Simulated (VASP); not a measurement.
Here is a VASP 6.6.1 calculation.

INCAR

```
  PREC = Accurate
  ENCUT = 520
  EDIFF = 1E-8
  ISMEAR = -1
  SIGMA = 0.02
  LREAL = Auto
  LASPH = True
  NELM = 100
  ALGO = Normal
  ISIF = 2
  LWAVE = False
  LCHARG = False
  GGA = PE
  LEFG = True
  NBANDS = 38
```

The input KPOINTS:

```
Automatic mesh
0
Gamma
  5 5 5
```

The input POSCAR:

```
H4CN2O
1.0
    5.5780000000      0.0000000000      0.0000000000
    0.0000000000      5.5780000000      0.0000000000
    0.0000000000      0.0000000000      4.6860000000
H C N O
8 2 4 2
Direct
    0.2558000000      0.7558000000      0.2862000000
    0.7558000000      0.7442000000      0.7138000000
    0.7442000000      0.2442000000      0.2862000000
    0.2442000000      0.2558000000      0.7138000000
    0.1427000000      0.6427000000      0.9641000000
    0.6427000000      0.8573000000      0.0359000000
    0.8573000000      0.3573000000      0.9641000000
    0.3573000000      0.1427000000      0.0359000000
    0.0000000000      0.5000000000      0.3282500000
    0.5000000000      0.0000000000      0.6717500000
    0.1448000000      0.6448000000      0.1785000000
    0.6448000000      0.8552000000      0.8215000000
    0.8552000000      0.3552000000      0.1785000000
    0.3552000000      0.1448000000      0.8215000000
    0.0000000000      0.5000000000      0.5962400000
    0.5000000000      0.0000000000      0.4037600000
```

Potentials or basis: VASP PAW PBE potentials, release 64 (H, C, N, O).

Launch:

```bash
$ cat potpaw_PBE.64/H/POTCAR potpaw_PBE.64/C/POTCAR potpaw_PBE.64/N/POTCAR potpaw_PBE.64/O/POTCAR > POTCAR
$ mpirun -np 1 vasp_std > vasp.out
```

(1) Estimate the pressure.

(2) Estimate the largest force.

Results:

(1) 4.6 GPa.

(2) 1.305 eV/Å.

Caveat: the standard files for N, O and F lose accuracy on very short bonds; forces of over 1 eV/Å show positions far from the minimum, so gaps and moduli don't describe the material at rest.

Run time: the VASP run behind this (16 atoms in its input) took 4.8 min on one MPI rank of AMD EPYC 7R43 (Zen 3). The host was shared with other jobs.
